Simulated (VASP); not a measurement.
Input of a VASP 6.6.1 run:

The input POSCAR:

```
MgF2
1.0
    3.2448550000      0.0000000000      0.0000000000
    0.0000000000      1.4153585000      3.4956320000
    0.0000000000     -1.4153585000      3.4956320000
Mg F
1 2
Direct
    0.5000000000      0.9871180000      0.9871180000
    0.5000000000      0.7001215000      0.7001215000
    0.0000000000      0.4377610000      0.4377610000
```

Contents of INCAR.step1:

```
PREC = Accurate
ENCUT = 520
EDIFF = 1E-5
ISMEAR = -1
SIGMA = 0.05
LREAL = False
LASPH = True
NELM = 60
ALGO = Normal
ISIF = 2
LWAVE = True
LCHARG = False
GGA = PE
```

INCAR.step2

```
PREC = Accurate
ENCUT = 520
EDIFF = 1E-6
ISMEAR = -1
SIGMA = 0.05
LREAL = False
LASPH = True
NELM = 60
ALGO = Normal
ISIF = 2
LWAVE = False
LCHARG = False
GGA = PE
LHFCALC = True
HFSCREEN = 0.3
AEXX = 0.25
PRECFOCK = Fast
ISTART = 1
```

KPOINTS

```
Automatic mesh
0
Gamma
  4 5 5
```

Potentials or basis: VASP PAW PBE potentials, release 64 (Mg, F).

The run is started by

```sh
$ cat potpaw_PBE.64/Mg/POTCAR potpaw_PBE.64/F/POTCAR > POTCAR
$ cp INCAR.step1 INCAR
$ mpirun -np 1 vasp_std > vasp.out
$ cp INCAR.step2 INCAR
$ mpirun -np 1 vasp_std > vasp.out
```

**Question.** Predict the pressure.

**Answer.** -4.2 GPa.

**Question.** Estimate the band gap on the k mesh.

**Answer.** 7.59 eV, indirect (least direct gap 8.07 eV).

Stress tensor (GPa, compression positive):
```
-3.87  0.00  0.00
 0.00 -4.18  0.00
 0.00  0.00 -4.55
```

Caveat: the k mesh is coarse (spacing up to 0.48 Å⁻¹), so the values aren't converged, least of all with exact exchange; the PAW data sets were made with another functional, which shifts forces and pressure a little; an odd mesh through Γ misses points on the zone boundary, where band edges often lie.

Timing: the HSE(alpha single point behind this (3 atoms in its input) took 4.3 min (wall time) on one MPI rank of Intel Xeon Platinum 8488C (Sapphire Rapids). The host was shared with other jobs, which can slow a run.
